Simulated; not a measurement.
## Ba$_{2}$NaReO$_{6}$: settings compared

input.yaml:

```yaml
crystal:
  lattice:
    - [0.0, 4.157725, 4.157725]
    - [4.157725, 0.0, 4.157725]
    - [4.157725, 4.157725, 0.0]
  atoms:
    - { symbol: Na, position: [0.5, 0.5, 0.5] }
    - { symbol: Ba, position: [0.25, 0.25, 0.25] }
    - { symbol: Ba, position: [0.75, 0.75, 0.75] }
    - { symbol: Re, position: [0.0, 0.0, 0.0] }
    - { symbol: O, position: [0.776, 0.224, 0.224] }
    - { symbol: O, position: [0.224, 0.776, 0.224] }
    - { symbol: O, position: [0.224, 0.776, 0.776] }
    - { symbol: O, position: [0.776, 0.224, 0.776] }
    - { symbol: O, position: [0.224, 0.224, 0.776] }
    - { symbol: O, position: [0.776, 0.776, 0.224] }
  symmetry: { tolerance: 0.0003 }
kpoints:
  mp_grid: { grid: [4, 4, 4], shift: [0, 0, 0] }
magnetization:
  spin_polarized: false
scf:
  occupations: { method: fermi_dirac }
hamiltonian:
  pseudopotentials: { kind: paw }
  xc: r2scan
  hubbard:
    projectors: all-electron-ortho-atomic
    sites: [{ species: Re, l: d, u_eff: 2.91 }]
basis:
  ecutwfc: 500
output:
  forces: true
  stress: true
  eigenvalues: true
```

Launch command:

```bash
dft run input.yaml --threads 1 --pin off --max-ram 2560MiB --backend cpu --events-out ev --progress --plain --runs-dir out
```

Origin of the cell: a database entry, scaled a little.

The smearing width isn't typed, so it takes its default of 0.1 eV.

Output of this run (shortened):

```
Na: projections on atomic orbitals take those of the free atom [He] 2s2 2p6 3s1, of charge +0.00 (hamiltonian.pseudopotentials.projection_atoms); the dataset's partial waves leave at most 1.8 […]
Ba: projections on atomic orbitals take those of the free atom [Kr 4d10] 5s2 5p6 6s2, of charge +0.00 (hamiltonian.pseudopotentials.projection_atoms); the dataset's partial waves leave at mos […]
Re: projections on atomic orbitals take those of the free atom [Kr 4d10 4f14] 5s2 5p6 5d5 6s2, of charge +0.00 (hamiltonian.pseudopotentials.projection_atoms); the dataset's partial waves lea […]
O: projections on atomic orbitals take those of the free atom [He] 2s2 2p4, of charge +0.00 (hamiltonian.pseudopotentials.projection_atoms); the dataset's partial waves leave at most 1.9e-8 o […]
Pseudopotentials: kind: paw
Pseudopotential: Na, paw, valence charge 9, recommended cutoff 500 eV (meta_gga), Na.paw
Pseudopotential: Ba, paw, valence charge 10, recommended cutoff 500 eV (meta_gga), Ba.paw
Pseudopotential: Re, paw, valence charge 15, recommended cutoff 500 eV (meta_gga), Re.paw
Pseudopotential: O, paw, valence charge 6, recommended cutoff 500 eV (meta_gga), O.paw
Functional definition: r2SCAN
  exchange = r2scan_x(k0 = k0, k1 = k1, a1 = a1)
[… 19 lines left out …]
Initial density: superposition of atomic densities (chi_scale 0.1, normalization cell, long waves of neutral atoms under a Hubbard term (reshape's long-wave potential 0.01 eV rms, cloud 2.81 Å wide))
Functional: x = r2scan, c = r2scan; τ floored in thin density (d = 2e-4 eV/Å³)
SCF iter   1: F=—  HF=-27719.315209 eV  Δρ=7.79e-2  dr2=1.72e1  dr2_τ=9.09e-1
SCF iter   2: F=—  HF=-27716.141684 eV  Δρ=3.39e-2  dr2=1.38e0  dr2_τ=8.70e-1  defer=18
SCF iter   3: F=—  HF=-27716.097555 eV  Δρ=1.44e-2  dr2=3.13e-1  dr2_τ=3.12e-2  defer=18
SCF iter   4: F=—  HF=-27716.090675 eV  Δρ=6.04e-3  dr2=5.36e-2  dr2_τ=7.52e-3  defer=18
SCF iter   5: F=—  HF=-27716.090123 eV  Δρ=1.58e-3  dr2=3.85e-3  dr2_τ=5.85e-4  defer=15
SCF iter   6: F=—  HF=-27716.090804 eV  Δρ=6.43e-4  dr2=1.08e-3  dr2_τ=1.63e-4  defer=15
SCF iter   7: F=—  HF=-27716.090629 eV  Δρ=2.08e-4  dr2=1.02e-4  dr2_τ=9.41e-7  defer=15
SCF iter   8: F=—  HF=-27716.090630 eV  Δρ=1.46e-5  dr2=6.71e-7  dr2_τ=2.19e-7  defer=15
SCF iter   9: F=—  HF=-27716.090747 eV  Δρ=4.17e-6  dr2=5.06e-8  dr2_τ=2.50e-9
SCF iter  10: F=-27716.090747 eV  HF=-27716.090747 eV  Δρ=8.37e-7  dr2=1.44e-9  dr2_τ=1.93e-10
SCF 1 converged in 10 iterations: F = -27716.090747 eV  dr2 = 1.44e-9
SCF converged after 10 iterations
Free energy (F): -27716.090747 eV
Harris-Foulkes:  -27716.090747 eV  (|F-HF|=2.04e-10)
Internal energy: -27716.090743 eV  (E = F + TS)
E sigma→0 (E₀):  -27716.090745 eV
Entropy (-TS):   -0.000004 eV (-0.000 meV/atom)
Fermi energy:    9.599262 eV
--- Per-component energies (eV) ---
  E_band       = -525.390598
  E_kinetic    = 2060.823213
  E_local      = -5565.429253  (includes V_loc(G=0)·N_el)
  E_nonlocal   = 554.246756
  E_hartree    = 2079.968535
  E_xc         = -1183.601153
  E_vxc        = -1331.905521  (∫ρ·V_xc dr)
  E_hubbard    = 3.602377  (on-site DFT+U / exact-exchange correction)
  E_vhub       = 0.641322  (the Hubbard potential's part of the band-sum identity)
  E_paw        = -20415.866778  (= ΣΔE_a)
  E_vpaw       = -481.946622  (= ΣTr[D̂ρ^β])
  E_aug_tail   = 0.005768  (compensation charges beyond the density's cutoff)
  E_vtau       = 78.237602  (kinetic-family band-sum trace: ∫τ·v_τ [+ j·A + Jᵃ·Aᵃ] dr)
  E_ewald      = -5249.292257
  E_core_change = -0.547952  (= ΣΔE_core)
  E_smearing   = -0.000004  (= −TS)
  Σ components = -27716.090747   (vs F -27716.090747, Δ=0.00e0)
[… 7 lines left out …]
  atom   7  O     -0.570358     0.000000     0.000000
  atom   8  O      0.000000    -0.570358    -0.000000
  atom   9  O      0.000000     0.000000     0.570358
  atom  10  O     -0.000000     0.000000    -0.570358
  max |Σ_I F_I| component: 2.22e-16 eV/Å
--- Stress (GPa, compression-positive) ---
        1.169571      -0.000000      -0.000000
        0.000000       1.169571       0.000000
       -0.000000       0.000000       1.169571
  P = ⅓ Tr σ = 1.1696 GPa (11.696 kbar)
Occupation matrices written to <dir>
```

The same input was run again with these changes:

1. `scf.occupations.method` fermi_dirac → gaussian; `scf.occupations.width` default → 0.025; `accuracy` default → high; `basis.ecutwfc` 500 → "500 eV"
2. `hamiltonian.hubbard` { projectors: all-electron-ortho-atomic, sites: [{ species: Re, l: d, u_eff: 2.91 }] } → { sites: [{ species: Re, l: d, u_eff: 5.0 }], double_counting: fll }; `basis.ecutwfc` 500 → "350 eV"
3. `scf.occupations.method` fermi_dirac → tetrahedron_uncorrected; `hamiltonian.xc` r2scan → rpbe
4. `basis.ecutwfc` 500 → 30; `scf.max_iter` default → 60

```tsv
run	end	SCF iterations	P (GPa)	max force component (eV/Å)	moment (μB)	ΔE(σ→0) (meV/atom)
base	converged	10	1.17	0.570	–	0
1	converged	11	1.17	0.570	–	0.00
2	converged	10	0.89	0.525	–	–
3	converged	10	8.75	1.073	–	–
4	input refused	0	–	–	–	–
```

Energies are compared only where functional, datasets, charge and starting cell are the same.

Not properties of the system: run 2 (too coarse or loose: `basis.ecutwfc` = "350 eV").

Caveats of the base run: no spin-orbit coupling, though heavy elements are present.

Run 2: the cutoff lies below the datasets' advice.
Run 3: forces of this functional can be a tenth off on datasets made under PBE.

The base run took 8.3 s on 1 thread of AMD EPYC 9R45 96-Core Processor (Zen 5) (shared host), peak memory 0.95 GiB, from the program's own first density.
